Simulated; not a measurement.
Here is a calculation.

input.yaml

```yaml
crystal:
  lattice:
    - [4.2339101657, 0.0, 0.0]
    - [-2.1169550828, 3.6666737608, 0.0]
    - [0.0, 0.0, 4.870924]
  atoms:
    - { symbol: Ti, position: [0.3333333333, 0.6666666667, 0.25] }
    - { symbol: Ti, position: [0.6666666667, 0.3333333333, 0.75] }
    - { symbol: P, position: [0.6666666667, 0.3333333333, 0.25] }
    - { symbol: P, position: [0.3333333333, 0.6666666667, 0.75] }
hamiltonian:
  xc: pbesol
  pseudopotentials: { kind: paw }
kpoints:
  mp_grid: { grid: [6, 6, 6] }
scf:
  occupations: { method: fermi_dirac, width: 0.05 }
phonons:
  method: dfpt
```

Potentials or basis: built-in PAW.

Command:

```console
$ dft run input.yaml --threads 2 --pin off --max-ram 5632MiB --backend cpu --events-out ev --progress --plain --runs-dir out
```

(1) What does it give for the highest phonon frequency at Γ?

(2) Estimate the band gap on the k mesh.

Results:

(1) 443 cm⁻¹.

(2) none (metal or under the smearing width).

Time and hardware: a run of the PBEsol phonon calculation behind this took 20 s of wall time on 2 threads of Intel Xeon Platinum 8375C (Ice Lake), with a peak memory of 0.67 GiB. The host was shared, and the program was a development build.
